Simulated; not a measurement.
**LiMg: what symmetry allows forces and stress to be**

```xyz
2
Lattice="3.4153 0.0000 0.0000 0.0000 3.4153 0.0000 0.0000 0.0000 3.4153" Properties=species:S:1:pos:R:3 pbc="T T T"
Li    0.0000    0.0000    0.0900
Mg    1.7077    1.7077    1.7077
```

Method: DFT PBE, scalar-relativistic, plane waves, PAW.

Plane waves to 420 eV, a k mesh through Γ of 10×10×10 on the computed 2-atom cell and Gaussian smearing (0.10 eV); no spin polarisation.

This distorted cell has space group P4mm, with 8 operations.

Task: Without a calculation: in which directions can each atom feel a force?

Result: A force must be left unchanged by every operation that keeps its atom in place, so it lies in the space that those operations leave fixed. Atoms that the group maps onto each other feel forces of one size.
```tsv
atom	site symmetry	operations at the site	equivalent to atom	allowed force (Cartesian)
Li1	4mm	8	1	along (0.00, 0.00, 1.00)
Mg2	4mm	8	2	along (0.00, 0.00, 1.00)
```

That leaves 2 independent force components of 6, tied by 1 condition that the forces sum to zero, so 1 remains. A relaxation in this cell that keeps the symmetry moves the atoms in these directions alone.

Task: And the stress tensor?

Result: It must be invariant under the point group, which leaves 2 independent components: yz, xz, xy vanish; xx = yy.

Task: Do the computed values obey this?

Result: Yes. Forces (eV/Å):
```
Li1  0.000  0.000 -0.185
Mg2  0.000  0.000  0.185
```

Stress (GPa, compression positive, xx yy zz yz xz xy): 0.42 0.42 0.32 0.00 0.00 0.00. The program imposes the same operations on density, forces and stress, so this confirms the analysis and is no independent test of the calculation.

The PBE single point behind this (2 atoms in its input) took 5.3 s on one thread (processor not recorded). The program was a development build.
